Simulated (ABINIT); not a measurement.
BiO:

```
Bi O
1.0
     1.99990    1.15464    3.12233
    -1.99990    1.15464    3.12233
     0.00000   -2.30928    3.12233
Bi O
1 1
Direct
  0.00727 0.00727 0.00727
  0.26773 0.26773 0.26773
```

The cell comes from a database or a generator and needn't be the stable form of this composition.

Base run:

| Property | Result |
| --- | --- |
| Program | ABINIT 10.8.3 (patched build) |
| Functional | revPBE |
| Potentials or basis | JTH PAW PBE v2.0 |
| Cutoff | 762 eV |
| k mesh | 8 × 8 × 8 |
| Occupations | fermi-dirac, width 0.05 eV |
| Spin | no spin polarisation |

Its results: band gap on the k mesh none (metal or under the smearing width); pressure 1.3 GPa.

After a change of settings the same cell gave: band gap on the k mesh none (metal or under the smearing width); pressure 1.8 GPa. Which change was it?
A. functional from revPBE to WC
B. functional from revPBE to LDA
C. functional from revPBE to r2SCAN
D. functional from revPBE to RPBE

D.

Caveats: the PAW data sets were made with another functional, which shifts forces and pressure a little; spin-orbit coupling is left out, which moves the levels of the heavy elements; an odd number of electrons without spin polarisation forces a metal; a magnetic or distorted state may lie lower.

Runs at the PBE level aren't shown here.

Time and hardware: 10 timed runs behind this (inputs of 2 atoms) took 1.7 to 6.7 min of wall time each (median 1.9 min), on one thread of Arm Neoverse V1. Of these: revPBE single point, 1.7 min; LDA single point, 1.7 min; WC single point, 1.9 min; SCAN single point, 6.7 min. The times give a sense of scale, and aren't a controlled comparison. The hosts were shared with other jobs, which can slow a run.
